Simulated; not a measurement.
# Mg₄Zn₃O₈: nudged elastic band, vacancy jump

Level of theory: DFT PBE, scalar-relativistic, plane waves, PAW. Settings: plane waves to 420 eV, k-mesh 6×6×6 (Γ-centred), Gaussian smearing 0.05 eV. No spin polarisation.

1 inner image(s), climbing immediate, force tolerance 0.05 eV/Å, at most 60 iterations, fixed cell.

Time: 10 min on 4 threads of Arm Neoverse V1, with other jobs on the host, peak memory 2 GiB.

Command:
```bash
dft run input.yaml --threads 4 --pin off --max-ram 9216MiB --backend cpu --events-out ev --progress --plain --runs-dir out
```

Input:
```yaml
crystal:
  lattice:
    - [-3.0416711254, -1.7561096431, 4.9350078645]
    - [3.0416711254, -1.7561096431, 4.9350078645]
    - [0.0, 3.5122192861, 4.9350078645]
  atoms:
    - { symbol: Mg, position: [0.5, 0.5, 0.0] }
    - { symbol: Mg, position: [0.0, 0.0, 0.0] }
    - { symbol: Mg, position: [0.0, 0.5, 0.5] }
    - { symbol: Mg, position: [0.5, 0.0, 0.5] }
    - { symbol: Zn, position: [0.0, 0.0, 0.5] }
    - { symbol: Zn, position: [0.0, 0.5, 0.0] }
    - { symbol: Zn, position: [0.5, 0.0, 0.0] }
    - { symbol: O, position: [0.2556046436, 0.2556046436, 0.2556046436] }
    - { symbol: O, position: [0.7617484876, 0.7617484876, 0.235460355] }
    - { symbol: O, position: [0.7617484876, 0.235460355, 0.7617484876] }
    - { symbol: O, position: [0.235460355, 0.7617484876, 0.7617484876] }
    - { symbol: O, position: [0.7443953564, 0.7443953564, 0.7443953564] }
    - { symbol: O, position: [0.2382515124, 0.2382515124, 0.764539645] }
    - { symbol: O, position: [0.2382515124, 0.764539645, 0.2382515124] }
    - { symbol: O, position: [0.764539645, 0.2382515124, 0.2382515124] }
basis:
  ecutwfc: 420
kpoints:
  mp_grid: { grid: [6, 6, 6] }
hamiltonian:
  xc: pbe
scf:
  occupations: { method: gaussian, width: 0.05 }
output:
  forces: true
neb:
  images: 1
  f_tol: 0.05
  max_iterations: 60
  order_check: false
  final_atoms:
    - { symbol: Mg, position: [0.5, 0.5, 0.0] }
    - { symbol: Mg, position: [0.0, 0.0, 0.0] }
    - { symbol: Mg, position: [0.0, 0.5, 0.5] }
    - { symbol: Mg, position: [0.5, 0.0, 0.5] }
    - { symbol: Zn, position: [-0.5, 0.5, 0.5] }
    - { symbol: Zn, position: [0.0, 0.5, 0.0] }
    - { symbol: Zn, position: [0.5, 0.0, 0.0] }
    - { symbol: O, position: [0.2617499852, 0.2617499852, 0.2354522656] }
    - { symbol: O, position: [0.7556081546, 0.7556081546, 0.2556081546] }
    - { symbol: O, position: [0.7354522656, 0.2617499852, 0.7617499852] }
    - { symbol: O, position: [0.2617499852, 0.7354522656, 0.7617499852] }
    - { symbol: O, position: [0.7382500148, 0.7382500148, 0.7645477344] }
    - { symbol: O, position: [0.2443918454, 0.2443918454, 0.7443918454] }
    - { symbol: O, position: [0.2645477344, 0.7382500148, 0.2382500148] }
    - { symbol: O, position: [0.7382500148, 0.2645477344, 0.2382500148] }
  climbing: immediate
```

Output (its end):
```
...
    - [0.0, 3.5122192861, 4.9350078645]
  atoms:
    - { symbol: Mg, position: [0.5025146534101553, 0.49748534673330547, -3.745171561764238e-9] }
    - { symbol: Mg, position: [-0.0025148338939114064, 0.0025148425306688016, -1.3059415239875153e-8] }
    - { symbol: Mg, position: [0.01552160172751027, 0.5155213974390511, 0.5035278597856163] }
    - { symbol: Mg, position: [0.48447858121859083, -0.01552159098994016, 0.4964721534902428] }
    - { symbol: Zn, position: [-0.25000030491317615, 0.2500003144758912, 0.49999999160409375] }
    - { symbol: Zn, position: [0.03274612464689719, 0.5327459860890784, -0.05047441188779353] }
    - { symbol: Zn, position: [0.46725401324142835, -0.03274611483789022, 0.05047440939572563] }
    - { symbol: O, position: [0.2422333145853499, 0.2557921251355109, 0.24099065174733897] }
    - { symbol: O, position: [0.7557921736477251, 0.7422330575657641, 0.24099072577546898] }
    - { symbol: O, position: [0.7764758360461259, 0.27647616855867974, 0.764088932492492] }
    - { symbol: O, position: [0.2592238062445955, 0.7592235985579617, 0.7740353749858759] }
    - { symbol: O, position: [0.7442078680719553, 0.7577666874228195, 0.7590093588719793] }
    - { symbol: O, position: [0.2577669396940136, 0.24420781783377388, 0.7590092796005081] }
    - { symbol: O, position: [0.24077640460294536, 0.7407761932339207, 0.22596462704797968] }
    - { symbol: O, position: [0.7235238216697948, 0.22352417025140492, 0.23591106389505895] }
```

The run converged.

Final band:

```csv
image,s (Å),ΔE (eV)
0,0.000,0.000
1,1.655,0.583
2,3.309,0.000
```

Highest image over the start 0.583 eV, over the end 0.583 eV. The order of the saddle wasn't checked, and a path that keeps a symmetry can read too high.

By iteration:

```tsv
iteration	largest band force component (eV/Å)	highest image (eV)
1	6.906	2.771
2	3.391	1.442
3	0.755	0.761
4	0.128	0.684
5	0.178	0.673
6	0.190	0.667
7	0.191	0.655
8	0.177	0.629
9	0.064	0.589
10	0.124	0.593
11	0.081	0.584
12	0.160	0.587
13	0.068	0.584
14	0.026	0.583
```

Images of the last band (Å, true forces in eV/Å):

```xyz
15
Lattice="-3.042 -1.756 4.935 3.042 -1.756 4.935 0.000 3.512 4.935" Properties=species:S:1:pos:R:3:forces:R:3 pbc="T T T" image=0 dE_eV=0.0000
Mg    0.000   -1.756    4.935    0.000    0.000    0.000
Mg    0.000    0.000    0.000    0.000    0.000    0.000
Mg    1.521    0.878    4.935    0.000    0.000    0.000
Mg   -1.521    0.878    4.935    0.000    0.000    0.000
Zn    0.000    1.756    2.468    0.000    0.000    0.000
Zn    1.521   -0.878    2.468    0.000    0.000    0.000
Zn   -1.521   -0.878    2.468    0.000    0.000    0.000
O     0.000    0.000    3.784    0.000    0.000   -0.001
O     0.000   -1.848    8.680    0.000    0.001   -0.003
O    -1.601    0.924    8.680    0.001    0.000   -0.003
O     1.601    0.924    8.680   -0.001    0.000   -0.003
O     0.000    0.000   11.021    0.000    0.000    0.001
O     0.000    1.848    6.125    0.000   -0.001    0.003
O     1.601   -0.924    6.125   -0.001    0.000    0.003
O    -1.601   -0.924    6.125    0.001    0.000    0.003
15
Lattice="-3.042 -1.756 4.935 3.042 -1.756 4.935 0.000 3.512 4.935" Properties=species:S:1:pos:R:3:forces:R:3 pbc="T T T" image=1 dE_eV=0.5831
Mg   -0.015   -1.756    4.935    0.018    0.000    0.000
Mg    0.015    0.000    0.000   -0.018    0.000    0.000
Mg    1.521    0.836    5.106    0.000    0.026   -0.011
Mg   -1.521    0.920    4.764    0.000   -0.026    0.011
Zn    1.521    1.756    2.468    0.000    0.000    0.000
Zn    1.521   -1.170    2.542    0.000    0.006    0.000
Zn   -1.521   -0.586    2.393    0.000   -0.006    0.000
O     0.041   -0.028    3.647    0.003    0.002    0.004
O    -0.041   -1.784    8.582   -0.003    0.002    0.004
O    -1.521    0.835    8.967    0.000   -0.016   -0.006
O     1.521    0.930    8.846    0.000    0.020   -0.001
O     0.041    0.028   11.158    0.003   -0.002   -0.004
O    -0.041    1.784    6.223   -0.003   -0.002   -0.004
O     1.521   -0.930    5.959    0.000   -0.020    0.001
O    -1.521   -0.835    5.838    0.000    0.016    0.006
15
Lattice="-3.042 -1.756 4.935 3.042 -1.756 4.935 0.000 3.512 4.935" Properties=species:S:1:pos:R:3:forces:R:3 pbc="T T T" image=2 dE_eV=0.0000
Mg    0.000   -1.756    4.935    0.000    0.000    0.000
Mg    0.000    0.000    0.000    0.000    0.000    0.000
Mg    1.521    0.878    4.935    0.000    0.000    0.000
Mg   -1.521    0.878    4.935    0.000    0.000    0.000
Zn    3.042    1.756    2.468    0.000    0.000    0.000
Zn    1.521   -0.878    2.468    0.000    0.000    0.000
Zn   -1.521   -0.878    2.468    0.000    0.000    0.000
O     0.000   -0.092    3.745    0.000    0.001   -0.002
O     0.000   -1.756    8.719    0.000    0.000   -0.001
O    -1.441    0.924    8.680   -0.001    0.000   -0.002
O     1.441    0.924    8.680    0.001    0.000   -0.002
O     0.000    0.092   11.060    0.000   -0.001    0.002
O     0.000    1.756    6.086    0.000    0.000    0.001
O     1.441   -0.924    6.125    0.001    0.000    0.002
O    -1.441   -0.924    6.125   -0.001    0.000    0.002
```